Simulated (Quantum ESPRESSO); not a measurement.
# AlBW under changes of volume

One of the cells (11.543 Å³/atom); the others are scaled copies at fixed shape and fractional positions:

```
W Al B
1.0
     1.60298   -6.95870    0.00000
     1.60298    6.95870    0.00000
     0.00000    0.00000    3.10445
W Al B
2 2 2
Direct
  0.90958 0.09042 0.25000
  0.09042 0.90958 0.75000
  0.30014 0.69986 0.75000
  0.69986 0.30014 0.25000
  0.46548 0.53452 0.75000
  0.53452 0.46548 0.25000
```

The cell comes from a database or a generator and needn't be the stable form of this composition.

```yaml
Program: Quantum ESPRESSO 7.5
Functional: PBEsol
Potentials_or_basis: GBRV 1.5 PBEsol
Cutoff: 762 eV
Density_cutoff: 6095 eV
k_mesh: 9 × 9 × 9
Occupations: fermi-dirac, width 0.05 eV
Spin: no spin polarisation
```

| volume (Å³/atom) | energy over the lowest point (meV/atom) | pressure (GPa) | largest force (eV/Å) |
| --- | --- | --- | --- |
| 10.850 | 29.95 | 16.1 | 0.274 |
| 11.081 | ? | ? | ? |
| 11.312 | 1.73 | 3.8 | 0.092 |
| 11.543 | 0.00 | -1.4 | 0.130 |
| 11.774 | 5.46 | -6.2 | 0.243 |
| 12.005 | 17.41 | -10.4 | 0.348 |
| 12.236 | 35.21 | -14.3 | 0.445 |

**Question.** What does the run at 11.081 Å³/atom give?

**Answer.** Energy over the lowest point 11.42 meV/atom; pressure 9.6 GPa; largest force 0.167 eV/Å.

Worked out: A Birch-Murnaghan fit of order 3 (a polynomial in V^(-2/3)) to the other rows has its minimum at 11.48 Å³/atom with B0 = V·E''(V) = 255 GPa and B' = 4.1 at fixed shape and positions, which overstates the stiffness. It gives 11.42 meV/atom at 11.081 Å³/atom, against the run's 11.42, and -dE/dV = 9.7 GPa, against 9.6.

Energies are extrapolated to zero smearing.

Run times: 7 timed runs behind this (PBEsol single point; inputs of 6 atoms) needed 1.7 to 2.9 min of wall time each (median 2.6 min), on 2 MPI ranks of Arm Neoverse V2. Launch command: `OMP_NUM_THREADS=1 mpirun -n 2 pw.x -nk 2 -in pw.in > pw.out`. The hosts were shared, so the times are rough.
